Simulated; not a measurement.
The system is AgAu.

```
CELL_PARAMETERS angstrom
1.45759 0.84154 4.73064
-1.45759 0.84154 4.73064
0.00000 -1.68308 4.73064
ATOMIC_POSITIONS crystal
Au 0.50000 0.50000 0.50000
Ag 0.00000 0.00000 0.00000
```

The cell comes from a database or a generator and needn't be the stable form of this composition.

Base run:

| Quantity | Value |
| --- | --- |
| Program | unnamed code |
| Functional | r2SCAN |
| Potentials or basis | all-electron LAPW, scalar-relativistic |
| Cutoff | 242 eV (chosen from the basis error) |
| Basis error allowed | 0.001 eV/atom |
| k mesh | 11 × 11 × 11 |
| Occupations | fermi-dirac, width 0.05 eV |
| Spin | no spin polarisation |

Its results: pressure -0.3 GPa.

Question: The run is repeated on the same cell with these changes: functional from r2SCAN to LDA. What comes out?

Answer: Pressure -9.3 GPa.

Wall time of the runs with 2 atoms in the input: LDA band structure, 60 s; r2SCAN band structure, 82 s. They ran on one thread of Arm Neoverse V2. This isn't a like-for-like benchmark. The hosts were shared, so the times are rough. The program was a development build.
